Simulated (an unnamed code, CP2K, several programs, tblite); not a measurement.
Energy against volume for a 7-atom cell of K₄ZnP₂ started from a crystallographic database, at fixed shape and fractional coordinates, computed by several methods (PBE and r2SCAN, where shown, with plane waves in the unnamed code); the cell shown is that of r2SCAN. With free coordinates or axes held, a curve is too stiff, and on another method's shape its minimum isn't the method's own volume. Space group R-3m (No. 166), trigonal; conventional cell a = 5.634 Å, c = 26.096 Å, 34.15 Å³ an atom. Around K lie 3 P at 3.36 Å and 3 Zn at 3.52 Å; around K lie 4 P at 3.24–3.42 Å; around Zn lie 2 P at 2.19 Å and 6 K at 3.52 Å; around P lie 1 Zn at 2.19 Å and 7 K at 3.24–3.42 Å. No spin polarisation and no zero-point or thermal motion. Energies count from each curve's lowest point; fits are third-order Birch-Murnaghan.

```
K Zn P
1.0
     2.81678    1.62627    8.69858
    -2.81678    1.62627    8.69858
     0.00000   -3.25253    8.69858
K Zn P
4 1 2
Direct
  0.38463 0.38463 0.38463
  0.61537 0.61537 0.61537
  0.20840 0.20840 0.20840
  0.79160 0.79160 0.79160
  0.00000 0.00000 0.00000
  0.08410 0.08410 0.08410
  0.91590 0.91590 0.91590
```

Q: GFN2-xTB (tblite), on the shape of the cell shown, as a cluster of 84 atoms at the zone centre, gives

| V (Å³/atom) | E (meV/atom) |
| --- | --- |
| 30.056 | 50.38 |
| 32.105 | 17.93 |
| 34.154 | 3.10 |
| 36.204 | 0.00 |
| 38.253 | 4.82 |

This method gives a far smaller gap than DFT in a full basis, or none.
What equilibrium volume and bulk modulus follow?

A: V₀ = 35.85 Å³ an atom and B₀ = 11 GPa.

PBE/SZV (CP2K), on the shape of the cell shown:
```
V (Å³/atom)  E (meV/atom)
     30.056        140.48
     32.105         64.78
     34.154         21.30
     36.204          2.59
     38.253          0.00
```
The lowest point is an end point, so the minimum isn't bracketed.

light PBE (260 eV, its own mesh), on the shape of the cell shown:
```csv
V (Å³/atom),E (meV/atom)
31.422,26.20
32.788,11.15
34.154,0.00
35.521,3.46
36.887,5.46
38.253,8.61
```
The points scatter about a smooth fit, as a low cutoff and a light mesh can make them, so no fit is quoted.

Q: r2SCAN, on the shape of its own relaxed cell, gives
```csv
V (Å³/atom),E (meV/atom)
32.105,9.87
33.130,2.34
34.154,0.00
35.179,2.08
36.204,7.93
```
What equilibrium volume and bulk modulus follow?

A: V₀ = 34.16 Å³ an atom and B₀ = 23 GPa.

Q: PBE/DZVP (CP2K), on the shape of the cell shown, gives
```
V (Å³/atom)  E (meV/atom)
     30.056         69.04
     32.105         22.83
     34.154          1.60
     36.204          0.00
     38.253         10.76
```
What equilibrium volume and bulk modulus follow?

A: V₀ = 35.45 Å³ an atom and B₀ = 20 GPa.

Wall times, where recorded: PBE single point in the unnamed code (6 runs, 7 atoms), 0.65 to 1.2 s each on 2 threads; r2SCAN single point in the unnamed code (5 runs, 7 atoms), 7.8 to 8.6 s each on 2 threads. They ran on Arm Neoverse V2. The hosts were shared, and the unnamed code was a development build.
